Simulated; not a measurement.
AlAs: the effect of functional

Crystal: AlAs.

```
As Al
1.0
     4.00239    0.00000    0.00000
    -2.00120    3.46617    0.00000
     0.00000    0.00000    6.57780
As Al
2 2
Direct
  0.66667 0.33333 0.87532
  0.33333 0.66667 0.37532
  0.66667 0.33333 0.50068
  0.33333 0.66667 0.00068
```

Measurements of this composition are mostly on another form, of space group No. 216.

Alike in all runs:

| Quantity | Value |
| --- | --- |
| Program | unnamed code |
| Task | band structure |
| Potentials or basis | all-electron LAPW, scalar-relativistic |
| Basis error allowed | 0.002 eV/atom |
| k mesh | 8 × 8 × 4 |
| Occupations | fermi-dirac, width 0.05 eV |
| Spin | no spin polarisation |

Q: One run gave: gap on the mesh 1.66 eV; pressure 0.1 GPa. Which functional did it use?
A. r2SCAN
B. LDA
C. PBEsol

A: C.

```csv
functional,cutoff,gap on the mesh (eV),pressure (GPa)
LDA,235 eV (chosen from the basis error),1.66,-1.7
PBEsol,234 eV (chosen from the basis error),1.66,0.1
r2SCAN,234 eV (chosen from the basis error),2.13,0.3
```

Runs at the PBE level aren't shown here.

Wall time of the runs with 4 atoms in the input: LDA band structure, 38 s; PBEsol band structure, 38 s; r2SCAN band structure, 41 s. They ran on 2 threads of Arm Neoverse V1. This isn't a like-for-like benchmark. The hosts were shared, so the times are rough. The program was a development build.
